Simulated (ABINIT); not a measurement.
# InP (F-43m) in ABINIT: notebook, part 2 of 2

ABINIT 10.8.3 (patched build). Earlier steps stand in the parts before.

**3. Band structure, HCTH407**

File run.abi:

```
# Datasets: ground state, then fixed potential
ndtset 2

# Pseudopotentials
pp_dirpath "./"
pseudos "In.GGA_PBE-JTH_sp.xml, P.GGA_PBE-JTH.xml"

# Structure
acell 3*1.0
rprim
     0.0000000000     5.5378424082     5.5378424082
     5.5378424082     0.0000000000     5.5378424082
     5.5378424082     5.5378424082     0.0000000000
ntypat 2
znucl 49 15
natom 2
typat 1 2
xred
     0.0000000000     0.0000000000     0.0000000000
     0.7500000000     0.7500000000     0.7500000000

# Plane-wave basis
ecut 20.0
pawecutdg 40.0

# Exchange and correlation
ixc 27

# Bands and occupations
occopt 3
tsmear 0.00183747

# SCF cycle
nstep 100

# Output
iomode 3
prtwf 0
prteig 0
prtebands 0
prtden1 1

# Dataset 1
kptopt1 1
ngkpt1 8 8 8
nshiftk1 1
shiftk1 0.0 0.0 0.0
nband1 8
tolvrs1 1.0e-9

# Dataset 2: bands along G-X-W-K-G-L-U-W-L-K
iscf2 -2
getden2 1
nband2 12
nbdbuf2 2
tolwfr2 1.0e-12
kptopt2 -9
ndivsm2 6
prteig2 1
kptbounds2
     0.0000000000     0.0000000000     0.0000000000
     0.5000000000     0.0000000000     0.5000000000
     0.5000000000     0.2500000000     0.7500000000
     0.3750000000     0.3750000000     0.7500000000
     0.0000000000     0.0000000000     0.0000000000
     0.5000000000     0.5000000000     0.5000000000
     0.6250000000     0.2500000000     0.6250000000
     0.5000000000     0.2500000000     0.7500000000
     0.5000000000     0.5000000000     0.5000000000
     0.3750000000     0.3750000000     0.7500000000
```

Potentials or basis: JTH PAW PBE v2.0 sp.

Run with:

```sh
$ abinit run.abi > log 2>&1
```

Results (log left out):

| Item | Value |
| --- | --- |
| Free energy | -238.2357 eV |
| Band gap on the k mesh | 1.05 eV, direct |
| Valence electrons inside the program's atomic spheres | In 2.43; P 1.60 |

Levels at the corners of the path, in eV from the valence-band top:
| point | band 2 | band 3 | band 4 | band 5 | band 6 | band 7 |
| --- | --- | --- | --- | --- | --- | --- |
| Γ | 0.00 | 0.00 | 0.00 | 1.05 | 4.29 | 4.29 |
| X | -5.64 | -2.19 | -2.19 | 2.28 | 2.55 | 9.71 |
| W | -5.48 | -2.79 | -2.70 | 4.48 | 4.71 | 5.91 |
| K | -5.49 | -3.09 | -1.84 | 2.74 | 4.67 | 7.72 |
| Γ | 0.00 | 0.00 | 0.00 | 1.05 | 4.29 | 4.29 |
| L | -5.53 | -0.92 | -0.92 | 1.79 | 5.03 | 5.03 |
| U | -5.49 | -3.09 | -1.84 | 2.74 | 4.67 | 7.72 |
| W | -5.48 | -2.79 | -2.70 | 4.48 | 4.71 | 5.91 |
| L | -5.53 | -0.92 | -0.92 | 1.79 | 5.03 | 5.03 |
| K | -5.49 | -3.09 | -1.84 | 2.74 | 4.67 | 7.72 |

Caveat: the cutoff is too short for stress, so the log's stress isn't used; the PAW data sets were made with another functional, which shifts forces and pressure a little; spin-orbit coupling is left out, which moves the levels of the heavy elements; this set keeps more shells in the core, which shifts pressures and gaps.

**4. Band structure, LDA**

Edit run.abi of step 3 so:

```diff
@@ -1,9 +1,6 @@
-# Datasets: ground state, then fixed potential
 ndtset 2
 
-# Pseudopotentials
 pp_dirpath "./"
-pseudos "In.GGA_PBE-JTH_sp.xml, P.GGA_PBE-JTH.xml"
+pseudos "In.LDA_PW-JTH_sp.xml, P.LDA_PW-JTH.xml"
 
-# Structure
 acell 3*1.0
@@ -21,3 +18,2 @@
 
-# Plane-wave basis
 ecut 20.0
@@ -25,6 +21,4 @@
 
-# Exchange and correlation
-ixc 27
+ixc 7
 
-# Bands and occupations
 occopt 3
@@ -32,6 +26,4 @@
 
-# SCF cycle
 nstep 100
 
-# Output
 iomode 3
@@ -40,5 +32,8 @@
 prtebands 0
+enunit 2
 prtden1 1
+prtvha1 1
+prtvclmb1 1
+prtpot1 1
 
-# Dataset 1
 kptopt1 1
@@ -50,3 +45,2 @@
 
-# Dataset 2: bands along G-X-W-K-G-L-U-W-L-K
 iscf2 -2
@@ -57,4 +51,5 @@
 kptopt2 -9
-ndivsm2 6
+ndivsm2 8
 prteig2 1
+prtvol2 -3
 kptbounds2
```

Potentials or basis: JTH PAW LDA v2.0 sp.

Run with:

```sh
$ abinit run.abi > log 2>&1
```

Results (log left out):

```yaml
Free_energy: -240.9641 eV
Pressure: 1.2 GPa
Band_gap_on_the_k_mesh: 0.58 eV, direct
Band_gap_along_the_path: 0.58 eV, direct
Valence_electrons_inside_the_program's_atomic_spheres: In 2.42; P 1.60
```

Levels at the corners of the path, in eV from the valence-band top:
```csv
point,band 1,band 2,band 3,band 4,band 5,band 6,band 7,band 8
Γ,-11.54,0.00,0.00,0.00,0.58,4.01,4.01,4.01
X,-9.36,-5.86,-2.35,-2.35,1.62,2.14,9.12,9.46
W,-9.31,-5.68,-3.03,-2.96,4.23,4.35,5.48,6.09
K,-9.39,-5.70,-3.38,-1.97,2.23,4.34,7.44,7.50
Γ,-11.54,0.00,0.00,0.00,0.58,4.01,4.01,4.01
L,-10.00,-5.81,-0.98,-0.98,1.37,4.73,4.73,6.99
U,-9.39,-5.70,-3.38,-1.97,2.23,4.34,7.44,7.50
W,-9.31,-5.68,-3.03,-2.96,4.23,4.35,5.48,6.09
L,-10.00,-5.81,-0.98,-0.98,1.37,4.73,4.73,6.99
K,-9.39,-5.70,-3.38,-1.97,2.23,4.34,7.44,7.50
```

Caveat: spin-orbit coupling is left out, which moves the levels of the heavy elements; this set keeps more shells in the core, which shifts pressures and gaps.

**5. Equation of state, PBEsol**

File run.abi:

```
# Datasets: one volume each
ndtset 7
getwfk -1
scalecart1 3*0.9795861087
scalecart2 3*0.9864848297
scalecart3 3*0.9932883884
scalecart4 3*1.0000000000
scalecart5 3*1.0066227096
scalecart6 3*1.0131594038
scalecart7 3*1.0196128224

# Pseudopotentials
pp_dirpath "./"
pseudos "In.GGA_PBE-JTH_sp.xml, P.GGA_PBE-JTH.xml"

# Structure
acell 3*1.0
rprim
     0.0000000000     5.5378424082     5.5378424082
     5.5378424082     0.0000000000     5.5378424082
     5.5378424082     5.5378424082     0.0000000000
ntypat 2
znucl 49 15
natom 2
typat 1 2
xred
     0.0000000000     0.0000000000     0.0000000000
     0.7500000000     0.7500000000     0.7500000000

# Plane-wave basis
ecut 544.227725 eV
pawecutdg 40.0

# k points
kptopt 1
ngkpt 8 8 8
nshiftk 1
shiftk 0.0 0.0 0.0

# Exchange and correlation
ixc -116133

# Bands and occupations
nband 8
occopt 3
tsmear 0.05 eV

# SCF cycle
nstep 100
tolvrs 1.0e-9

# Output
iomode 3
prtwf 1
prtden 0
prteig 0
prtebands 0
```

Potentials or basis: JTH PAW PBE v2.0 sp.

Run with:

```sh
$ abinit run.abi > log 2>&1
```

The run converged. Its results:

| Property | Result |
| --- | --- |
| Equilibrium volume | 26.26 Å³/atom |
| Bulk modulus | 68 GPa |
| Pressure derivative of the bulk modulus | 4.8 |

Energy against volume, from the lowest point:
| volume (Å³/atom) | energy (meV/atom) |
| --- | --- |
| 23.657 | 67.12 |
| 24.160 | 41.94 |
| 24.663 | 23.30 |
| 25.167 | 10.50 |
| 25.670 | 2.91 |
| 26.173 | 0.00 |
| 26.677 | 1.27 |

Caveat: the cutoff is too short for stress, so the log's stress isn't used; pressures at fixed basis lie under the slope of the energies; the PAW data sets were made with another functional, which shifts forces and pressure a little; this set keeps more shells in the core, which shifts pressures and gaps.

**6. Equation of state, HCTH407**

Edit run.abi of step 5 so:

```diff
@@ -16,7 +16,7 @@
 # Structure
-acell 3*1.0
+acell 3*1.0 Angstrom
 rprim
-     0.0000000000     5.5378424082     5.5378424082
-     5.5378424082     0.0000000000     5.5378424082
-     5.5378424082     5.5378424082     0.0000000000
+     0.0000000000     2.9305000000     2.9305000000
+     2.9305000000     0.0000000000     2.9305000000
+     2.9305000000     2.9305000000     0.0000000000
 ntypat 2
@@ -30,3 +30,3 @@
 # Plane-wave basis
-ecut 544.227725 eV
+ecut 20.0
 pawecutdg 40.0
@@ -40,3 +40,3 @@
 # Exchange and correlation
-ixc -116133
+ixc 27
```

Potentials or basis: JTH PAW PBE v2.0 sp.

Run with:

```sh
$ abinit run.abi > log 2>&1
```

It converged, with:

```yaml
Equilibrium_volume: "27.25 Å³/atom (rough: see the caveat)"
Bulk_modulus: 56 GPa (rough)
```

Energy against volume, from the lowest point:
```tsv
volume (Å³/atom)	energy (meV/atom)
23.657	106.21
24.160	74.73
24.663	49.59
25.167	30.10
25.670	15.67
26.173	5.80
26.677	0.00
```

Caveat: the cutoff is too short for stress, so the log's stress isn't used; pressures at fixed basis lie under the slope of the energies; the minimum lies near or beyond the end of the volumes run; the PAW data sets were made with another functional, which shifts forces and pressure a little; this set keeps more shells in the core, which shifts pressures and gaps.

**7. Overview**

```csv
task,level,potentials or basis,gap on the mesh (eV)
equation of state,HCTH407,JTH PAW PBE v2.0,-
band structure,HCTH407,JTH PAW PBE v2.0 sp,1.05
band structure,LDA,JTH PAW LDA v2.0 sp,0.58
equation of state,PBEsol,JTH PAW PBE v2.0 sp,-
equation of state,HCTH407,JTH PAW PBE v2.0 sp,-
```

Alike in all rows: no spin polarisation; cell as given; k mesh 8 × 8 × 8; cutoff (eV) 544; smearing fermi-dirac 0.05 eV.

Caveats: the PAW data sets were made with another functional, which shifts forces and pressure a little (some runs); this set keeps more shells in the core, which shifts pressures and gaps (some runs); pressures at fixed basis lie under the slope of the energies (some runs); the minimum lies near or beyond the end of the volumes run (some runs); spin-orbit coupling is left out, which moves the levels of the heavy elements (some runs).

Total energies depend on the potentials used, so only differences within one code and one set of settings carry meaning.

**8. Against experiment**

Step 3. Measured gap of InP: 1.4236 eV (direct; 1.6 K; a printed reference work, data compilation). This calculation gives 1.05 eV (-0.37 eV). Spin-orbit coupling on In is left out. The value is that of HCTH407, without temperature or zero-point motion.

Step 4. A measured gap of InP is 1.4236 eV (direct; 1.6 K; a printed reference work, data compilation); the calculated 0.58 eV misses it by -0.85 eV. Spin-orbit coupling on In is left out. The value is that of LDA, without temperature or zero-point motion. Semilocal functionals fall short of measured gaps as a rule.

Step 5. Measured bulk modulus of InP: 71 GPa (a printed reference work, data compilation). This calculation gives 68 GPa (-4.2 %). The fit is for a static lattice scaled at fixed shape and fixed fractional positions.
